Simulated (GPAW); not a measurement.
# Fe (P6_3/mmc) in GPAW: notebook

Aim: see how the results for Fe move with the level of theory and the settings. Levels: PBE, SCAN, vdW-DF2. Tasks: band structure, equation of state.

Everything below comes from runs of GPAW 26.7.0. Logs are shortened: lines on timing, memory, paths and dates and some standing lists are left out, and cuts for length are marked. The log counts tension as positive stress, the text compression.

**1. The structure**

It takes space group P6_3/mmc (No. 194, hexagonal). Conventional cell: a = 2.434 Å, b = 2.434 Å, c = 3.842 Å, α = 90.00°, β = 90.00°, γ = 120.00°. Around Fe (site symmetry -6m2) lie 12 Fe at 2.38 to 2.43 Å.

This isn't the form of Fe at room conditions, which is bcc.

**2. Band structure, PBE, collinear spin, ferromagnetic start**

The input, run.py:

```python
from ase import Atoms
from ase.dft.bandgap import bandgap
from ase.io import write
from gpaw import GPAW

atoms = Atoms(['Fe', 'Fe'],
              cell=[[2.4341575853, 0.0, 0.0],
                    [-1.2170787927, 2.1080423057, 0.0],
                    [0.0, 0.0, 3.84193447]],
              scaled_positions=[[0.6666666667, 0.3333333333, 0.75],
                                [0.3333333333, 0.6666666667, 0.25]],
              pbc=True)
atoms.set_initial_magnetic_moments([3.0, 3.0])

calc = GPAW(mode='fd',
            h=0.16,
            xc='PBE',
            kpts={'size': (9, 9, 5), 'gamma': True},
            occupations={'name': 'fermi-dirac', 'width': 0.05},
            nbands=19,
            convergence={'density': 1e-05, 'energy': 1e-05},
            maxiter=150,
            txt='gpaw.txt')
atoms.calc = calc
energy = atoms.get_potential_energy()
forces = atoms.get_forces()
calc.write('gs.gpw')
write('result.traj', atoms)
print(f'Energy: {energy:.6f} eV')
print('Forces (eV/A):')
print(forces.round(4))
print('Moments:', calc.get_magnetic_moments().round(3))
print('Fermi level:', round(calc.get_fermi_level(), 4), 'eV')
print(f'Gap: {bandgap(calc)[0]:.4f} eV, direct: {bandgap(calc, direct=True)[0]:.4f} eV')

path = atoms.cell.bandpath('GMKGALHA,LM,KH', npoints=80, eps=1e-4)
bs_calc = calc.fixed_density(kpts=path, symmetry='off', nbands=27,
                             convergence={'bands': 'CBM+6.0', 'eigenstates': 1e-6}, txt='bands.txt')
bs = bs_calc.band_structure()
bs.write('bs.json')
print(f'Gap on the path: {bandgap(bs_calc)[0]:.4f} eV')
```

Potentials or basis: GPAW PAW data sets (gpaw-data 1.2.1), fd.

Started as:

```console
OMP_NUM_THREADS=1 python run.py
```

gpaw.txt:

```text
__  _  _
 | _ |_)|_||  |
 |__||  | ||/\| - 26.7.0

Input parameters:
  mode=FD(),
  convergence={'density': 1e-05, 'energy': 1e-05},
  h=0.16,
  kpts=MonkhorstPack(size=(9, 9, 5), gamma=True),
  maxiter=150,
  nbands=19,
  occupations=Occupations(name='fermi-dirac', width=0.05),
  xc=XC(name='PBE')

Diagonalizing LCAO Hamiltonian
Converting LCAO to fd mode

          Fe

        Fe

Atoms  # Å, Bohr magnetons
|   | symbol |         x |        y |        z |    initial magnetic moments |
|---|--------|-----------|----------|----------|-----------------------------|
| 0 |     Fe |  1.217079 | 0.702681 | 2.881451 | ( 0.0000,  0.0000,  3.0000) |
| 1 |     Fe | -0.000000 | 1.405362 | 0.960484 | ( 0.0000,  0.0000,  3.0000) |

Unit cell  # Å
| periodic |         x |        y |        z |  lengths |     angles |
|----------|-----------|----------|----------|----------|------------|
|      yes |  2.434158 | 0.000000 | 0.000000 | 2.434158 |  90.000000 |
|      yes | -1.217079 | 2.108042 | 0.000000 | 2.434158 |  90.000000 |
|      yes |  0.000000 | 0.000000 | 3.841934 | 3.841934 | 120.000000 |

Number of symmetries: 12
Symmetry operations  # r_c * U_cc + t_c -> r_c
|    | kind |            matrix            |
|----|------|------------------------------|
|  0 |  σ   |  1, 1, 0,  0,-1, 0,  0, 0, 1 |
|  1 |  S6  |  1, 1, 0, -1, 0, 0,  0, 0,-1 |
|  2 |  E   |  1, 0, 0,  0, 1, 0,  0, 0, 1 |
|  3 |  C2  |  1, 0, 0, -1,-1, 0,  0, 0,-1 |
|  4 |  C2  |  0, 1, 0,  1, 0, 0,  0, 0,-1 |
|  5 |  C3  |  0, 1, 0, -1,-1, 0,  0, 0, 1 |
|  6 |  S6  |  0,-1, 0,  1, 1, 0,  0, 0,-1 |
|  7 |  σ   |  0,-1, 0, -1, 0, 0,  0, 0, 1 |
|  8 |  σ   | -1, 0, 0,  1, 1, 0,  0, 0, 1 |
|  9 |  i   | -1, 0, 0,  0,-1, 0,  0, 0,-1 |
| 10 |  C3  | -1,-1, 0,  1, 0, 0,  0, 0, 1 |
| 11 |  C2  | -1,-1, 0,  0, 1, 0,  0, 0,-1 |

BZ-sampling:
  Number of BZ points: 405
  Number of IBZ points: 50

  Monkhorst-Pack size: [9, 9, 5]
  Monkhorst-Pack shift: [0, 0, 0]

K-points  # in reciprocal-cell coordinates
|     |                                coordinates |     weight |
|-----|--------------------------------------------|------------|
|   0 | (  0.00000000,   0.00000000,   0.00000000) | 0.00246914 |
|   1 | (  0.00000000,   0.00000000,   0.20000000) | 0.00493827 |
|   2 | (  0.00000000,   0.00000000,   0.40000000) | 0.00493827 |
|   3 | (  0.11111111,   0.00000000,  -0.40000000) | 0.01481481 |
|   4 | (  0.11111111,   0.00000000,  -0.20000000) | 0.01481481 |
|   5 | (  0.11111111,   0.00000000,   0.00000000) | 0.01481481 |
|   6 | (  0.11111111,   0.00000000,   0.20000000) | 0.01481481 |
|   7 | (  0.11111111,   0.00000000,   0.40000000) | 0.01481481 |
|   8 | (  0.22222222,  -0.11111111,   0.00000000) | 0.01481481 |
|   9 | (  0.22222222,  -0.11111111,   0.20000000) | 0.02962963 |
| ... |                                            |            |
|  49 | (  0.44444444,   0.44444444,   0.40000000) | 0.02962963 |

Uniform wave function grid shape: (np.int64(12), np.int64(12), np.int64(24))
Spin-components: 2 (collinear spins)
Bands:           19
Projectors:      12
Spin-degeneracy: 1
Datatype:        complex128

Parallelization:
  kpt:    1
  domain: 1
  band:   1

Density:
  Valence electrons: 16.0
  Components: 2
  Grid points: [12 12 24]
  Charge: 0.0  # |e|

Potential:
  Grid points: [12 12 24]

species:
  Fe:
    name:    Iron
    Z:       26.0
    valence: 8
    core:    18
    charge:  0.0  # [|e|]
    compensation charges:
      type: gauss
      rc: 0.33  # [Å]
      lmax: 2
    cutoffs:
      filter: 2.06  # [Å]
      core: 2.67  # [Å]
    projectors
    | kind |    occ | energy [eV] | rcut [Å] |
    |------|--------|-------------|----------|
    |   4s |  2.000 |      -5.291 |    1.164 |
    |   4p |  0.000 |      -1.326 |    1.058 |
    |   3d |  6.000 |      -7.505 |    1.058 |
    |    s |        |      21.920 |    1.164 |
    |    p |        |      25.885 |    1.058 |
    |    d |        |      19.706 |    1.058 |

    Using partial waves for Fe as LCAO basis

Reference energy: -69238.909200  # eV

eigensolver:
  PPCG
  Converge bands: occupied
  niter=2

density mixing:
  MSR1-Mixer
  Pratt-step length: 0.05
  Maximum mixing coefficient: 0.75
  Old densities: 10
  SVD Regularization: 0.005
  Good broyden scale: 1.0
  Trust region scale: 1.0
  Backstep threshold: 4.0
  History deletion threshold: 6.0
  Fourier metric: weight=20.0, sigma=0.015

occupation numbers:
  Fermi-Dirac:
    width: 0.0500  # eV

FastPoissonSolver using
    Stencil: 8*3+1=25 point O(h^6) finite-difference Laplacian
    FFT axes: [np.int64(0), np.int64(1), np.int64(2)]
    FST axes: []

xc functional:
  name: PBE with 2 nearest neighbor stencil
interpolation: tri-quintic # 5. degree polynomial

convergence criteria:
- Maximum integral of absolute [dens]ity change: 1e-05 electrons / valence electron
- Maximum [total energy] change in last 3 cyles: 1e-05 eV / valence electron
- Maximum integral of absolute [eigenst]ate change: 4e-08 eV^2 / valence electron
maximum number of iterations: 150

SCF iterations
|iter     | |      energy | eigst |  dens |  magmom |
|---------|-|-------------|-------|-------|---------|
|iter:   1| |  -16.829800 | +0.81 |       |  +6.0106|
|iter:   2| |  -16.876069 | -0.47 | -0.82 |  +5.9261|
|iter:   3| |  -17.122601 | -0.70 | -0.85 |  +4.8274|
|iter:   4| |  -17.439126 | -0.98 | -1.12 |  +3.7032|
|iter:   5| |   17.581813 | +1.35 | -0.98 | -12.6587|
|iter:   6| |  -17.738831 | +0.99 | -0.24 |  +1.8029|
|iter:   7| |  -17.787424 | +0.03 | -1.03 |  +1.7828|
|iter:   8| |  -17.887601 | -0.57 | -1.17 |  +1.2355|
|iter:   9| |  -17.971917 | -1.06 | -1.24 |  +0.7536|
|iter:  10| |  -18.015456 | -1.15 | -1.31 |  -0.0426|
|iter:  11| |  -17.994456 | -1.57 | -1.54 |  -0.1418|
|iter:  12| |  -17.990422 | -2.18 | -1.79 |  +0.2937|
|iter:  13| |  -17.995992 | -2.53 | -1.93 |  -0.0826|
|iter:  14| |  -17.996812 | -3.12 | -2.26 |  +0.0613|
|iter:  15| |  -17.997140 | -3.56 | -2.68 |  +0.0047|
|iter:  16| |  -17.997162 | -4.06 | -3.33 |  +0.0032|
|iter:  17| |  -17.997166c| -4.57 | -3.86 |  +0.0008|
|iter:  18| |  -17.997168c| -4.95 | -4.25 |  +0.0001|
|iter:  19| |  -17.997168c| -5.43 | -4.72 |  +0.0000|
|iter:  20| |  -17.997168c| -5.79 | -5.42c|  +0.0000|
|iter:  21| |  -17.997168c| -6.25 | -5.37c|  -0.0000|
|iter:  22| |  -17.997168c| -6.62 | -5.86c|  +0.0000|
|iter:  23| |  -17.997168c| -7.03 | -6.19c|  +0.0000|
|iter:  24| |  -17.997168c| -7.38 | -6.13c|  +0.0000|
|iter:  25| |  -17.997168c| -7.73c| -6.35c|  +0.0000|

Converged in 25 steps
Energy contributions relative to reference atoms: (reference = -69238.909200)

Energy contributions:
  Kinetic:          10.594021
  Coulomb:          -9.219592
  Zero:              0.299140
  External:          0.000000
  Xc:              -19.662693
  Entropy:          -0.016090
  Spinorbit:         0.000000
  ----------------------------
  Free energy:     -18.005213
  Extrapolated:    -17.997168

dipole moment: (-0.000000, -0.000000, -0.000000)  # |e|*Ang

Total magnetic moment: (0.000000, 0.000000, 0.000000)

Local magnetic moments
|        x |        y |        z |
|----------|----------|----------|
| 0.000000 | 0.000000 | 0.000000 |  # Fe   0
| 0.000000 | 0.000000 | 0.000000 |  # Fe   1

Fermi level: 12.290
Eigenvalues  # (at kpt = [0.000, 0.000, 0.000])
| band index |      eig [eV] | occ [0-1] |      eig [eV] | occ [0-1] |
|------------|---------------|-----------|---------------|-----------|
|          0 |         3.005 |     1.000 |         3.005 |     1.000 |
|          1 |         7.079 |     1.000 |         7.079 |     1.000 |
|          2 |        10.485 |     1.000 |        10.485 |     1.000 |
|          3 |        10.486 |     1.000 |        10.486 |     1.000 |
|          4 |        10.649 |     1.000 |        10.649 |     1.000 |
|          5 |        10.982 |     1.000 |        10.982 |     1.000 |
[... 9 lines left out ...]
|         15 |        38.234 |     0.000 |        38.209 |     0.000 |
|         16 |        38.321 |     0.000 |        38.363 |     0.000 |
|        ... |               |           |               |           |
|         18 |        39.001 |     0.000 |        38.473 |     0.000 |

No gap
No difference between direct/indirect transitions

Forces  # eV/Ang
|        x |        y |        z |
|----------|----------|----------|
| -0.00000 |  0.00000 | -0.00003 |  # Fe   0
|  0.00000 | -0.00000 |  0.00003 |  # Fe   1

# Writing to gs.gpw (mode='')
```

It took 8.1 min on 1 thread of Arm Neoverse V1, shared host; peak memory 0.74 GiB.

Results:

```
Free energy             : -18.0052 eV
Band gap along the path : none (metal or under the smearing width)
Net moment              : 0.00 μB per cell
```

Levels at the corners of the path, in eV from the Fermi level:
Spin up:
```csv
point,band 4,band 5,band 6,band 7,band 8,band 9,band 10,band 11,band 12
Γ,-1.80,-1.64,-1.31,-1.31,-0.94,-0.94,0.40,0.71,0.71
M,-2.26,-2.12,-1.65,-1.17,0.81,1.05,1.11,2.73,4.95
K,-3.51,-2.18,-2.18,-0.84,0.60,0.60,0.86,5.73,6.86
Γ,-1.80,-1.64,-1.31,-1.31,-0.94,-0.94,0.40,0.71,0.71
A,-2.23,-1.93,-1.93,-1.93,-1.93,0.30,0.30,0.30,0.30
L,-3.36,-0.73,-0.73,0.03,0.03,0.96,0.96,2.47,2.47
H,-3.54,-2.42,-2.42,-0.79,-0.79,0.74,0.74,7.12,7.12
A,-2.23,-1.93,-1.93,-1.93,-1.93,0.30,0.30,0.30,0.30
L,-3.36,-0.73,-0.73,0.03,0.03,0.96,0.96,2.47,2.47
M,-2.26,-2.12,-1.65,-1.17,0.81,1.05,1.11,2.73,4.95
K,-3.51,-2.18,-2.18,-0.84,0.60,0.60,0.86,5.73,6.86
H,-3.54,-2.42,-2.42,-0.79,-0.79,0.74,0.74,7.12,7.12
```
Spin down:
```tsv
point	band 6	band 7	band 8	band 9	band 10	band 11
Γ	-1.31	-1.31	-0.94	-0.94	0.40	0.71
M	-1.65	-1.17	0.81	1.05	1.11	2.73
K	-2.18	-0.84	0.60	0.60	0.86	5.73
Γ	-1.31	-1.31	-0.94	-0.94	0.40	0.71
A	-1.93	-1.93	-1.93	0.30	0.30	0.30
L	-0.73	0.03	0.03	0.96	0.96	2.47
H	-2.42	-0.79	-0.79	0.74	0.74	7.12
A	-1.93	-1.93	-1.93	0.30	0.30	0.30
L	-0.73	0.03	0.03	0.96	0.96	2.47
M	-1.65	-1.17	0.81	1.05	1.11	2.73
K	-2.18	-0.84	0.60	0.60	0.86	5.73
H	-2.42	-0.79	-0.79	0.74	0.74	7.12
```

Caveat: the real-space grid adds noise to forces; the starting moments collapsed, and a magnetic state may lie lower.

**3. Band structure, SCAN, collinear spin, ferromagnetic start**

Edit run.py of step 2 so:

```diff
@@ -3,3 +3,4 @@
 from ase.io import write
-from gpaw import GPAW
+from ase.units import GPa
+from gpaw import GPAW, PW
 
@@ -14,5 +15,4 @@
 
-calc = GPAW(mode='fd',
-            h=0.16,
-            xc='PBE',
+calc = GPAW(mode=PW(600),
+            xc='MGGA_X_SCAN+MGGA_C_SCAN',
             kpts={'size': (9, 9, 5), 'gamma': True},
@@ -26,2 +26,3 @@
 forces = atoms.get_forces()
+stress = atoms.get_stress()
 calc.write('gs.gpw')
@@ -31,2 +32,3 @@
 print(forces.round(4))
+print('Stress (GPa):', (stress / GPa).round(3))
 print('Moments:', calc.get_magnetic_moments().round(3))
@@ -35,3 +37,3 @@
 
-path = atoms.cell.bandpath('GMKGALHA,LM,KH', npoints=80, eps=1e-4)
+path = atoms.cell.bandpath('GMKGALHA,LM,KH', npoints=60, eps=1e-4)
 bs_calc = calc.fixed_density(kpts=path, symmetry='off', nbands=27,
```

Potentials or basis: GPAW PAW data sets (gpaw-data 1.2.1), pw.

Started as:

```console
OMP_NUM_THREADS=1 python run.py
```

gpaw.txt:

```text
__  _  _
 | _ |_)|_||  |
 |__||  | ||/\| - 26.7.0

Input parameters:
  mode=PW(ecut=600.0),
  convergence={'density': 1e-05, 'energy': 1e-05},
  kpts=MonkhorstPack(size=(9, 9, 5), gamma=True),
  maxiter=150,
  nbands=19,
  occupations=Occupations(name='fermi-dirac', width=0.05),
  xc=XC(name='MGGA_X_SCAN+MGGA_C_SCAN')

Diagonalizing LCAO Hamiltonian
Converting LCAO to pw mode

          Fe

        Fe

Atoms  # Å, Bohr magnetons
|   | symbol |         x |        y |        z |    initial magnetic moments |
|---|--------|-----------|----------|----------|-----------------------------|
| 0 |     Fe |  1.217079 | 0.702681 | 2.881451 | ( 0.0000,  0.0000,  3.0000) |
| 1 |     Fe | -0.000000 | 1.405362 | 0.960484 | ( 0.0000,  0.0000,  3.0000) |

Unit cell  # Å
| periodic |         x |        y |        z |  lengths |     angles |
[... 162 lines left out ...]
  Extrapolated:    -35.401061

dipole moment: (-0.000012, -0.000021, -0.000038)  # |e|*Ang

Total magnetic moment: (0.000000, 0.000000, 5.000706)

Local magnetic moments
|        x |        y |        z |
|----------|----------|----------|
| 0.000000 | 0.000000 | 2.521719 |  # Fe   0
| 0.000000 | 0.000000 | 2.521719 |  # Fe   1

Fermi level: 12.430
Eigenvalues  # (at kpt = [0.000, 0.000, 0.000])
| band index |      eig [eV] | occ [0-1] |      eig [eV] | occ [0-1] |
|------------|---------------|-----------|---------------|-----------|
|          0 |         2.185 |     1.000 |         2.577 |     1.000 |
|          1 |         6.080 |     1.000 |         7.736 |     1.000 |
|          2 |         9.181 |     1.000 |        12.347 |     0.843 |
|          3 |         9.181 |     1.000 |        12.350 |     0.834 |
|          4 |         9.547 |     1.000 |        12.373 |     0.761 |
|          5 |         9.660 |     1.000 |        12.671 |     0.008 |
[... 8 lines left out ...]
|         14 |        38.248 |     0.000 |        38.696 |     0.000 |
|         15 |        38.248 |     0.000 |        39.247 |     0.000 |
|        ... |               |           |               |           |
|         18 |        38.714 |     0.000 |        39.472 |     0.000 |

No gap
No difference between direct/indirect transitions

Forces  # eV/Ang
|        x |        y |        z |
|----------|----------|----------|
|  0.00000 |  0.00000 |  0.00001 |  # Fe   0
| -0.00000 | -0.00000 | -0.00001 |  # Fe   1

Stress tensor  # eV/Ang^3
|         x |         y |         z |
|-----------|-----------|-----------|
| -0.272638 | -0.000000 |  0.000000 |
| -0.000000 | -0.272638 |  0.000000 |
|  0.000000 |  0.000000 | -0.455499 |

# Writing to gs.gpw (mode='')
```

stdout:

```text
Energy: -35.401061 eV
Forces (eV/A):
[[ 0.  0.  0.]
 [-0. -0. -0.]]
Stress (GPa): [-43.681 -43.681 -72.979   0.      0.     -0.   ]
Moments: [2.522 2.522]
Fermi level: 12.4304 eV
Gap: 0.0000 eV, direct: 0.0000 eV
Gap on the path: 0.0000 eV
```

Wall time 2.9 min (1 thread of Arm Neoverse V1, shared host); peak memory 0.28 GiB.

Results:

| Property | Result |
| --- | --- |
| Free energy | -35.4090 eV |
| Pressure | 53.4 GPa |
| Band gap along the path | none (metal or under the smearing width) |
| Net moment | 5.00 μB per cell |
| Site moments | Fe +2.52 μB |

Stress tensor (GPa, compression positive):
```
43.68  0.00  0.00
 0.00 43.68  0.00
 0.00  0.00 72.98
```

Levels at the corners of the path, in eV from the Fermi level:
Spin up:
| point | band 8 | band 9 | band 10 | band 11 | band 12 |
| --- | --- | --- | --- | --- | --- |
| Γ | -2.44 | -2.44 | -0.80 | -0.80 | -0.12 |
| M | -0.70 | -0.46 | -0.42 | 1.71 | 4.13 |
| K | -0.75 | -0.75 | -0.67 | 4.95 | 6.22 |
| Γ | -2.44 | -2.44 | -0.80 | -0.80 | -0.12 |
| A | -3.38 | -1.21 | -1.21 | -1.21 | -1.21 |
| L | -1.08 | -0.55 | -0.55 | 1.67 | 1.67 |
| H | -2.27 | -0.58 | -0.58 | 6.48 | 6.48 |
| A | -3.38 | -1.21 | -1.21 | -1.21 | -1.21 |
| L | -1.08 | -0.55 | -0.55 | 1.67 | 1.67 |
| M | -0.70 | -0.46 | -0.42 | 1.71 | 4.13 |
| K | -0.75 | -0.75 | -0.67 | 4.95 | 6.22 |
| H | -2.27 | -0.58 | -0.58 | 6.48 | 6.48 |
Spin down:
```
point  band 2  band 3  band 4  band 5  band 6  band 7  band 8  band 9  band 10  band 11
    Γ   -4.69   -0.08   -0.08   -0.06    0.24    0.53    0.53    1.16     1.16     3.11
    M   -3.89   -3.28   -2.01   -0.28   -0.07    0.37    3.06    3.35     3.61     4.46
    K   -3.06   -3.02   -2.79   -0.60   -0.60    0.88    2.68    2.68     3.29     7.05
    Γ   -4.69   -0.08   -0.08   -0.06    0.24    0.53    0.53    1.16     1.16     3.11
    A   -7.17   -1.03   -1.03   -0.19   -0.19   -0.18   -0.18    2.60     2.60     2.60
    L   -4.30   -2.15   -2.15    0.79    0.79    1.33    1.33    3.24     3.24     3.85
    H   -2.58   -2.34   -2.34   -1.46   -1.46    1.17    1.17    2.87     2.87     8.27
    A   -7.17   -1.03   -1.03   -0.19   -0.19   -0.18   -0.18    2.60     2.60     2.60
    L   -4.30   -2.15   -2.15    0.79    0.79    1.33    1.33    3.24     3.24     3.85
    M   -3.89   -3.28   -2.01   -0.28   -0.07    0.37    3.06    3.35     3.61     4.46
    K   -3.06   -3.02   -2.79   -0.60   -0.60    0.88    2.68    2.68     3.29     7.05
    H   -2.58   -2.34   -2.34   -1.46   -1.46    1.17    1.17    2.87     2.87     8.27
```

Caveat: the pressure on the cell as given is tens of GPa; the PAW data sets were made with another functional, which shifts forces and pressure a little.

[end of part 1 of 2]
